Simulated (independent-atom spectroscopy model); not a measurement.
**Ion backscattering of Ga₂FeS₄**

Material: Ga₂FeS₄, density 3.854 g/cm³ (from a cell in the Crystallography Open Database). Calculated for a thin film: kinematic factor at the mean atomic weight, Rutherford cross section in the laboratory frame with L'Ecuyer screening, area = atoms × cross section. Energy loss, isotope splitting and nuclear resonances are left out, resolution is ideal, and atoms about as light as the ion give no peak.

Conditions: 0.1 MeV ¹H ions, scattering angle 120°.

```csv
energy (keV),assignment,relative intensity,kinematic factor,cross section (b/sr)
91.0,S,54.8,0.9100,57.7
94.7,Fe,35.5,0.9473,150
95.8,Ga,100.0,0.9576,211
```

Problem. How do the shares of the listed intensity compare with the atomic fractions?

Solution. Ga: 52.5 % of the intensity, 28.6 % of the atoms; S: 28.8 % of the intensity, 57.1 % of the atoms; Fe: 18.7 % of the intensity, 14.3 % of the atoms. The Rutherford cross section grows roughly as Z².
